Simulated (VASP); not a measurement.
The system is CsCaF3.

```
Cs Ca F
1.0
     4.52053    0.00000    0.00000
     0.00000    4.52053    0.00000
     0.00000    0.00000    4.52053
Cs Ca F
1 1 3
Direct
  0.00000 0.00000 0.00000
  0.50000 0.50000 0.50000
  0.50000 0.50000 0.00000
  0.50000 0.00000 0.50000
  0.00000 0.50000 0.50000
```

The cell comes from a database or a generator and needn't be the stable form of this composition.

```yaml
Program: VASP 6.6.1
Task: relaxation of cell and atoms
Functional: BLYP
Potentials_or_basis: VASP PAW PBE potentials, release 64 (Cs_sv, Ca_sv, F)
Cutoff: 600 eV
k_mesh: 6 × 6 × 6
Occupations: fermi-dirac, width 0.05 eV
Spin: no spin polarisation
```

At the start: pressure 3.7 GPa; volume 18.48 Å³/atom.

Q: Where does the relaxation end?

A: Over 3 steps the energy falls by 14.8 meV/atom and the volume is 19.84 Å³/atom (+7.4 %); space group Pm-3m (No. 221, to 0.05 Å).

Step by step:
```tsv
step	energy change (eV)	largest force (eV/Å)	pressure (GPa)	volume (Å³)
1	0.0000	0.0000	3.72	92.38
2	-0.0728	0.0000	0.43	98.24
3	-0.0740	0.0000	-0.02	99.20
```

Final structure:
```yaml
crystal:
  lattice:
    - [4.62913, 0.00000, 0.00000]
    - [0.00000, 4.62913, 0.00000]
    - [0.00000, 0.00000, 4.62913]
  atoms:
    - { symbol: Cs, position: [0.00000, 0.00000, 0.00000] }
    - { symbol: Ca, position: [0.50000, 0.50000, 0.50000] }
    - { symbol: F, position: [0.50000, 0.50000, 0.00000] }
    - { symbol: F, position: [0.50000, 0.00000, 0.50000] }
    - { symbol: F, position: [0.00000, 0.50000, 0.50000] }
```

Caveat: the PAW data sets were made with another functional, which shifts forces and pressure a little.

Time and hardware: the BLYP cell relaxation behind this (5 atoms in its input) needed 73 s of wall time on one MPI rank of Intel Xeon 6975P-C (Granite Rapids). Launch command: `mpirun -np 1 vasp_std > vasp.out`. The host was shared with other jobs, which can slow a run.
